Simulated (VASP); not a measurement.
FeI2:

```
CELL_PARAMETERS angstrom
4.04000 0.00000 0.00000
-2.02000 3.49874 0.00000
0.00000 0.00000 6.75000
ATOMIC_POSITIONS crystal
I 0.66667 0.33333 0.75000
I 0.33333 0.66667 0.25000
Fe 0.00000 0.00000 0.00000
```

```yaml
Program: VASP 6.6.1
Task: relaxation of cell and atoms
Functional: PBE
Dispersion: D4
Potentials_or_basis: VASP PAW PBE potentials, release 64 (I, Fe)
Cutoff: 600 eV
k_mesh: 8 × 8 × 4
Occupations: fermi-dirac, width 0.05 eV
Spin: collinear spin, ferromagnetic start
Starting_moments: "[0.0, 0.0, 3.0] μB"
```

At the start: pressure -3.0 GPa; volume 31.80 Å³/atom.

Q: How do energy, volume and symmetry change on relaxing?

A: Over 12 steps the energy falls by 29.4 meV/atom and the volume is 29.82 Å³/atom (-6.2 %); space group P-3m1 (No. 164, to 0.05 Å); moment 4.00 μB per cell.

The path:
```
step  energy change (eV)  largest force (eV/Å)  pressure (GPa)  volume (Å³)
   1              0.0000                0.5826           -3.00        95.41
   2             -0.0846                0.0391            0.59        87.42
   3             -0.0865                0.0501            0.06        88.37
   4             -0.0864                0.0626           -0.02        88.50
   5             -0.0868                0.0569           -0.02        88.60
   6             -0.0877                0.0397           -0.01        88.90
   7             -0.0881                0.0078            0.01        89.50
   8             -0.0882                0.0147            0.00        89.36
   9             -0.0883                0.0041            0.03        89.40
  10             -0.0883                0.0023            0.03        89.40
  11             -0.0883                0.0061           -0.04        89.57
  12             -0.0883                0.0006            0.00        89.46
```

Final structure:
```
I Fe
1.0
     3.93901    0.00000    0.00000
    -1.96950    3.41128    0.00000
     0.00000    0.00000    6.65754
I Fe
2 1
Direct
  0.66667 0.33333 0.75700
  0.33333 0.66667 0.24300
  0.00000 0.00000 0.00000
```

The PBE+D4 cell relaxation behind this (3 atoms in its input) needed 18 min on one MPI rank of Intel Xeon Platinum 8488C (Sapphire Rapids). The command was `mpirun -np 1 vasp_std > vasp.out`. The host was shared with other jobs.
